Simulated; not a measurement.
Input and command of a calculation (plane waves; scalar-relativistic PAW potentials unless the input names others):

```yaml
crystal:
  lattice:
    - [3.315, 0.0, 0.0]
    - [0.0, 3.315, 0.0]
    - [0.0, 0.0, 3.315]
  atoms:
    - { symbol: Mn, position: [0.5, 0.5, 0.5], spin: 4.25 }
    - { symbol: Hg, position: [0.0, 0.0, 0.0] }
basis:
  ecutwfc: 420
kpoints:
  mp_grid: { grid: [16, 16, 16] }
hamiltonian:
  xc: pbe
scf:
  occupations: { method: fermi_dirac, width: 0.3 }
  n_extra_bands: 0
  max_iter: 100
output:
  forces: true
  eigenvalues: true
  stress: true
magnetization:
  spin_polarized: true
```

```bash
dft run input.yaml --threads 1 --pin off --max-ram 1228MiB --backend cpu --events-out ev --progress --plain --runs-dir out
```

Task: What is wrong with this input?

Result: The program refuses it, because of too few bands (scf.n_extra_bands: not typed → 0). Also changed, but not at fault: scf.occupations: {"method": "gaussian", "width": 0.15} → {"method": "fermi_dirac", "width": 0.3}. With the sound run's settings it is accepted.

Abridged log:
```
Error: inconsistent input (scf.n_extra_bands): n_bands = 18 cannot host the net starting moment |Σ_I m_I| = 4.2500 μB: with N_el = 35 the majority spin channel must hold (N_el + |M|)/2 = 19.6250 electrons at no more than one per band — at least 20 bands (18 bands cap the reachable moment at 2·n_bands − N_el = 1.0000 μB); raise scf.n_extra_bands until at least 20 bands are solved (omitted, it auto-derives to 25)
```